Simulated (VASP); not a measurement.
Crystal: SrMg3.

```
CELL_PARAMETERS angstrom
3.48191 0.00000 0.00000
0.00000 5.44484 0.00000
0.00000 0.00000 6.30342
ATOMIC_POSITIONS crystal
Sr 0.50000 0.00000 0.16174
Mg 0.50000 0.50000 0.80855
Mg 0.00000 0.50000 0.37338
Mg 0.00000 0.00000 0.65633
```

The cell comes from a database or a generator and needn't be the stable form of this composition.

| Quantity | Value |
| --- | --- |
| Program | VASP 6.6.1 |
| Task | relaxation of cell and atoms |
| Functional | PBE |
| Potentials or basis | VASP PAW PBE potentials, release 64 (Sr_sv, Mg) |
| Cutoff | 800 eV |
| k mesh | 6 × 4 × 3 |
| Occupations | gaussian, width 0.02 eV |
| Spin | no spin polarisation |

At the start: pressure 0.2 GPa; volume 29.88 Å³/atom.

**Question.** Where does the relaxation end?

**Answer.** Over 13 steps the energy falls by 8.4 meV/atom and the volume is 30.46 Å³/atom (+2.0 %); space group Pmm2 (No. 25, to 0.05 Å).

The path:
```
step  energy change (eV)  largest force (eV/Å)  pressure (GPa)  volume (Å³)
   1              0.0000                0.0931            0.24       119.50
   2             -0.0149                0.0837            0.12       120.25
   3             -0.0272                0.1345           -0.15       122.41
   4             -0.0286                0.1165           -0.09       121.92
   5             -0.0303                0.0957           -0.01       121.59
   6             -0.0312                0.0655            0.10       121.16
   7             -0.0323                0.0435            0.02       121.62
   8             -0.0327                0.0323           -0.09       122.20
   9             -0.0334                0.0260           -0.04       122.00
  10             -0.0336                0.0211            0.00       121.88
  11             -0.0336                0.0201            0.00       121.85
  12             -0.0337                0.0104            0.01       121.85
  13             -0.0337                0.0082            0.01       121.85
```

Final structure:
```xyz
4
Lattice="3.6518 0.0000 0.0000 0.0000 5.3807 0.0000 0.0000 0.0000 6.2013" Properties=species:S:1:pos:R:3 pbc="T T T"
Sr    1.8259    0.0000    1.0205
Mg    1.8259    2.6903    4.9505
Mg    0.0000    2.6903    2.3343
Mg    0.0000    0.0000    4.0973
```

Time and hardware: the PBE cell relaxation behind this (4 atoms in its input) took 5.5 min (wall time) on one MPI rank of Intel Xeon Platinum 8259CL (Skylake/Cascade Lake). Launch command: `mpirun -np 1 vasp_std > vasp.out`. The host was shared with other jobs, which can slow a run.
